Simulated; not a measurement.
As₂Se₃ (P2_1/c) from a database structure, relaxed with r2SCAN+rVV10. As is surrounded by 3 Se at 2.41–2.44 Å; As is surrounded by 3 Se at 2.39–2.45 Å; Se is surrounded by 2 As at 2.39–2.42 Å; Se is surrounded by 2 As at 2.41–2.44 Å; Se is surrounded by 2 As at 2.44–2.45 Å.

Space group P2_1/c (No. 14). a = 4.325 Å, b = 9.996 Å, c = 12.798 Å, α = 90.00°, β = 109.20°, γ = 90.00°
```csv
atom,site,symmetry,x,y,z
As,4e,1,0.3747,0.1973,0.2645
As,4e,1,0.1077,0.3242,0.4892
Se,4e,1,0.8717,0.1193,0.4026
Se,4e,1,0.3173,0.4087,0.3469
Se,4e,1,0.5596,0.2981,0.1217
```

3 runs of the program on this cell differ in the functional (and in the settings that go with it). Levels are in eV from each run's valence top; v1 is the last filled band, c1 the first empty one.

Run A, mean stress +0.1 GPa (compression positive):

| point | v2 | v1 | c1 | c2 |
| --- | --- | --- | --- | --- |
| Γ | -0.39 | -0.26 | 2.72 | 3.07 |
| Z | -0.59 | -0.59 | 2.80 | 2.80 |
| D | -0.43 | -0.43 | 2.88 | 2.88 |
| B | -0.33 | -0.33 | 2.79 | 2.79 |

Run B, mean stress +0.2 GPa (compression positive):

| point | v2 | v1 | c1 | c2 |
| --- | --- | --- | --- | --- |
| Γ | -0.38 | -0.25 | 2.05 | 2.39 |
| Z | -0.57 | -0.57 | 2.12 | 2.12 |
| D | -0.42 | -0.42 | 2.20 | 2.20 |
| B | -0.32 | -0.32 | 2.12 | 2.12 |

Run C, mean stress +0.8 GPa (compression positive):

| point | v2 | v1 | c1 | c2 |
| --- | --- | --- | --- | --- |
| Γ | -0.38 | -0.24 | 1.61 | 1.89 |
| Z | -0.51 | -0.51 | 1.62 | 1.62 |
| D | -0.38 | -0.38 | 1.70 | 1.70 |
| B | -0.30 | -0.30 | 1.65 | 1.65 |

**Question.** Match the runs to r2SCAN, HSE06, PBE0.

**Answer.** A is PBE0, B is HSE06, C is r2SCAN. In order of the gap: r2SCAN 1.51, HSE06 1.99, PBE0 2.64 eV.

No spin polarisation and no zero-point or thermal motion.

The runs are scalar-relativistic, without spin-orbit coupling.

The stress of a hybrid is loosely converged in these runs.

The meshes of the hybrids are coarse, so their gaps aren't converged to the digits shown.

Cost: 6 timed runs behind this (inputs of 20 atoms) took 8.3 s to 5.2 min of wall time each (median 41 s), on one NVIDIA H100 GPU, with 2 threads of AMD EPYC 7R13 (Zen 3). For example: r2SCAN single point, 8.3 s; PBE band structure, 11 s; r2SCAN+rVV10 relaxation, 45 s; HSE06 single point, 4.8 min; PBE0 single point, 5.2 min. This isn't a like-for-like benchmark. The hosts were shared, so the times are rough. The program was a development build.
